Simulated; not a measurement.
# (CH₃)₂Te on several surfaces: where does it stick?

Plane-wave DFT, PBE+D3(BJ), scalar-relativistic PAW potentials, cutoff 420 eV, no spin-orbit coupling; no spin polarisation. One (CH₃)₂Te on the relaxed slab of each surface, relaxed from 2 to 3 starts; the lowest end is kept. E_ads counts from the clean slab and the free molecule, negative is bound, no zero-point or thermal terms.

| surface | area per molecule (Å²) | slab thickness (Å) |
| --- | --- | --- |
| SnO₂ (P4_2/mnm)(110), top plane O | 66 | 6.0 |
| Al (Fm-3m)(111), top plane Al | 62 | 4.6 |
| CaF₂ (Fm-3m)(111), top plane F | 52 | 7.9 |

Q: Order the surfaces by binding, and say what becomes of the molecule.

A:
```tsv
surface	E_ads (eV)	ends as	lowest atom over the slab (Å)
SnO₂ (P4_2/mnm)(110), top plane O	-1.80	one piece	1.34
Al (Fm-3m)(111), top plane Al	-0.96	one piece	2.78
CaF₂ (Fm-3m)(111), top plane F	-0.61	one piece	2.18
```

Q: What does that mean for selective growth or etching at 500 K?

A: Where it stays in one piece the residence time is τ = 10⁻¹³ s × exp(−E_ads/k_BT): SnO₂ (P4_2/mnm)(110), top plane O 10^5 s, Al (Fm-3m)(111), top plane Al 10^-3 s, CaF₂ (Fm-3m)(111), top plane F 10^-7 s. Times of over a second mean that it doesn't desorb within a process step: it stays, reacts or is displaced. The spread of 1.19 eV between the strongest and the weakest surface is 28 k_BT, which favours SnO₂ (P4_2/mnm)(110), top plane O. Selectivity in a process also hangs on barriers, coverage, defects and the groups that really cover the surface; few starts were tried, so lower ends can exist.

Spin-orbit coupling, left out, matters for the members with heavy elements. Slabs are thin, meshes coarse (errors of a tenth or two of an eV), and their faces ideal or simply closed, not reconstructed as in a reactor.

Cost: about 370 core-minutes for the runs cited, on Intel Xeon 6975P-C (Granite Rapids), Intel Xeon Platinum 8488C (Sapphire Rapids) (shared hosts).